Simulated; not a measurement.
## AlCu under changes of volume

One of the cells (13.466 Å³/atom); the others are scaled copies at fixed shape and fractional positions:

```
CELL_PARAMETERS angstrom
2.99751 0.00000 0.00000
0.00000 2.99751 0.00000
0.00000 0.00000 2.99751
ATOMIC_POSITIONS crystal
Cu 0.50000 0.50000 0.50000
Al 0.00000 0.00000 0.00000
```

The cell comes from a database or a generator and needn't be the stable form of this composition.

| Property | Result |
| --- | --- |
| Program | unnamed code |
| Functional | r2SCAN |
| Potentials or basis | all-electron LAPW, scalar-relativistic |
| Cutoff | 233 eV (chosen from the basis error) |
| Basis error allowed | 0.001 eV/atom |
| k mesh | 9 × 9 × 9 |
| Occupations | fermi-dirac, width 0.05 eV |
| Spin | no spin polarisation |

```tsv
volume (Å³/atom)	energy over the lowest point (meV/atom)	pressure (GPa)
12.658	2.56	3.1
12.928	0.00	0.1
13.197	2.16	-2.5
13.466	8.50	-4.8
13.736	18.47	-6.9
14.005	?	?
14.274	47.75	-10.3
```

Problem. What does the run at 14.005 Å³/atom give?

Solution. Energy over the lowest point 31.70 meV/atom; pressure -8.7 GPa.

Worked out: A Birch-Murnaghan fit of order 3 (a polynomial in V^(-2/3)) to the other rows has its minimum at 12.93 Å³/atom with B0 = V·E''(V) = 134 GPa and B' = 5.0. It gives 31.69 meV/atom at 14.005 Å³/atom, against the run's 31.70, and -dE/dV = -8.7 GPa, against -8.7.

Energies are extrapolated to zero smearing.

Run times: 7 timed runs behind this (r2SCAN single point; inputs of 2 atoms) needed 8.8 to 9.8 s of wall time each (median 9.1 s), on one thread of Arm Neoverse V1. Launch command: `dft run input.yaml --threads 1 --pin off --max-ram 3072MiB --backend cpu --events-out ev --progress --plain --runs-dir out`. The hosts were shared, so the times are rough. The program was a development build.
